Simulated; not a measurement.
A run of the program:

input.yaml

```yaml
crystal:
  lattice:
    - [3.4882679803, 0.0, 0.0]
    - [-1.7441339901, 3.0209286861, 0.0]
    - [0.0, 0.0, 6.18189375]
  atoms:
    - { symbol: Se, position: [0.6666666667, 0.3333333333, 0.24321068] }
    - { symbol: Ti, position: [0.3333333333, 0.6666666667, 0.9859768] }
    - { symbol: S, position: [0.0, 0.0, 0.77081351] }
hamiltonian:
  xc: pbesol
  pseudopotentials: { kind: paw }
  dispersion: d4
kpoints:
  mp_grid: { grid: [9, 9, 5] }
scf:
  occupations: { method: fermi_dirac, width: 0.05 }
output:
  forces: true
  stress: true
  eigenvalues: true
relax:
  f_tol: 0.01
  max_steps: 40
  cell: { stress_tol: 0.05 }
```

Potentials or basis: built-in PAW.

Launch:

```sh
$ dft run input.yaml --threads 2 --pin off --max-ram 5632MiB --backend cpu --events-out ev --progress --plain --runs-dir out
```

Hardware: 2 threads of Intel(R) Xeon(R) Processor @ 2.50GHz (Skylake/Cascade Lake) (shared host).

**Question.** How long does it take, and how much memory?

**Answer.** Run time: 56 s on 2 threads of Intel(R) Xeon(R) Processor @ 2.50GHz (Skylake/Cascade Lake), with other jobs on the host, peak memory 0.46 GiB. Counts: scf iterations 50, plane waves 1099, k points 50, bands 21, ion steps 7.
